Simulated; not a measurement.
The system is EuGe3Pt.

```
Pt Eu Ge
1.0
    -2.23165    2.23165    5.03125
     2.23165   -2.23165    5.03125
     2.23165    2.23165   -5.03125
Pt Eu Ge
1 1 3
Direct
  0.64751 0.64751 0.00000
  0.00000 0.00000 0.00000
  0.25688 0.75688 0.50000
  0.75688 0.25688 0.50000
  0.40450 0.40450 0.00000
```

```yaml
Program: an electronic-structure code
Task: relaxation of cell and atoms
Functional: PBE
Potentials_or_basis: built-in PAW
Cutoff: "420 eV (not typed: the program's choice for these potentials)"
k_mesh: 8 × 8 × 8
Occupations: fermi-dirac, width 0.05 eV
Spin: collinear spin, ferromagnetic start
Starting_moments: "[0.0, 7.0, 0.0, 0.0, 0.0] μB"
```

At the start: volume 20.05 Å³/atom.

Question: How do energy, volume and symmetry change on relaxing?

Answer: It ends after 4 steps and the volume is 20.60 Å³/atom (+2.8 %); space group I4mm (No. 107, to 0.05 Å); moment 6.78 μB per cell.

The path:
| step | energy change (eV) | largest force (eV/Å) | volume (Å³) |
| --- | --- | --- | --- |
| 1 | 0.0000 | 0.1642 | 100.23 |
| 2 | -0.0208 | 0.0618 | 103.68 |
| 3 | -0.0232 | 0.0071 | 102.99 |
| 4 | -0.0242 | 0.0070 | 102.99 |

Final structure:
```yaml
crystal:
  lattice:
    - [-2.25767, 2.25767, 5.05154]
    - [2.25767, -2.25767, 5.05154]
    - [2.25767, 2.25767, -5.05154]
  atoms:
    - { symbol: Pt, position: [0.64799, 0.64799, 0.00000] }
    - { symbol: Eu, position: [0.99800, 0.99800, 0.00000] }
    - { symbol: Ge, position: [0.25766, 0.75766, 0.50000] }
    - { symbol: Ge, position: [0.75766, 0.25766, 0.50000] }
    - { symbol: Ge, position: [0.40445, 0.40445, 0.00000] }
```

Caveat: the plane-wave basis is chosen anew once the cell has moved, so the energies of steps on either side of that aren't comparable; without U or exact exchange the f levels are misplaced, which can close gaps and shift moments and volumes.

Cost: the PBE cell relaxation behind this (5 atoms in its input) needed 60 s of wall time on 2 threads of AMD EPYC 9R45 (Zen 5), with a peak memory of 0.76 GiB. The command was `dft run input.yaml --threads 2 --pin off --max-ram 5632MiB --backend cpu --events-out ev --progress --plain --runs-dir out`. The host was shared with other jobs. The program was a development build.
